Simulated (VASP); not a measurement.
Crystal: InTe.

```xyz
2
Lattice="0.0000 3.0800 3.0800 3.0800 0.0000 3.0800 3.0800 3.0800 0.0000" Properties=species:S:1:pos:R:3 pbc="T T T"
In    0.0000    0.0000    0.0000
Te    3.0800    3.0800    3.0800
```

| Quantity | Value |
| --- | --- |
| Program | VASP 6.6.1 |
| Task | relaxation of cell and atoms |
| Functional | PBE |
| Potentials or basis | VASP PAW PBE potentials, release 64 (In_d, Te) |
| Cutoff | 600 eV |
| k mesh | 10 × 10 × 10 |
| Occupations | gaussian, width 0.03 eV |
| Spin | no spin polarisation |

At the start: pressure 2.8 GPa; volume 29.22 Å³/atom.

Q: Where does the relaxation end?

A: Over 3 steps the energy falls by 14.6 meV/atom and the volume is 31.02 Å³/atom (+6.2 %); space group Fm-3m (No. 225, to 0.05 Å).

Step by step:
```csv
step,energy change (eV),largest force (eV/Å),pressure (GPa),volume (Å³)
1,0.0000,0.0000,2.79,58.44
2,-0.0281,0.0000,-0.47,62.84
3,-0.0293,0.0000,-0.02,62.04
```

Final structure:
```
In Te
1.0
     0.00000    3.14200    3.14200
     3.14200    0.00000    3.14200
     3.14200    3.14200    0.00000
In Te
1 1
Direct
  0.00000 0.00000 0.00000
  0.50000 0.50000 0.50000
```

Timing: the PBE cell relaxation behind this (2 atoms in its input) took 48 s of wall time on one MPI rank of AMD EPYC 9R45 (Zen 5). The command was `mpirun -np 1 vasp_std > vasp.out`. The host was shared with other jobs, which can slow a run.
